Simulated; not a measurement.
## ScCuO2: reading a single point

```
Sc O Cu
1.0
     1.60238   -0.92514   11.35460
    -1.60238    0.92513    5.67730
     1.60238    2.77540    0.00000
Sc O Cu
2 4 2
Direct
  0.00000 0.50000 0.50000
  0.50000 0.50000 0.00000
  0.10520 0.10520 0.00000
  0.60520 0.10520 0.50000
  0.39480 0.89480 0.50000
  0.89480 0.89480 0.00000
  0.00000 0.00000 0.00000
  0.50000 0.00000 0.50000
```

Method: r2SCAN, no spin polarisation; PAW, plane waves to 500 eV, 4×7×6 Γ-centred mesh, fermi-dirac occupations (width 0.1 eV), atoms fixed.

Task: How is the charge shared?

Result: Bader charges in e: Sc +2.09, Cu +0.59, O -1.34. In the mean Sc gives up most and O takes most.

Task: Where is the largest force?

Result: The largest is on O3 (and as large on other atoms): 0.84 eV/Å, components (0.00, 0.00, 0.84). It makes 180° with the line to a nearest neighbour, Cu7 at 1.79 Å, pointing away from it.

Task: What does the stress say?

Result: The pressure is 0.9 GPa (compression positive), so with the atoms held at these fractions the cell would first expand; the forces are large, so a full relaxation may end otherwise. The principal stresses -0.4, -0.4, 3.4 GPa differ, so its shape would change too.

Task: Metal or insulator? Give the gap.

Result: The gap is 2.33 eV, direct at the points sampled.

Task: What is the character of the valence top and the conduction bottom?

Result: Within 0.7 eV of the edges, the states project mainly on Cu d (73 %) and O p (17 %) below the gap and on Sc d (62 %) above it.

Origin: a database entry at a rescaled volume.

Cost: the run behind this (8 atoms in its input) took 2.7 min of wall time on one thread (processor not recorded). The program was a development build.
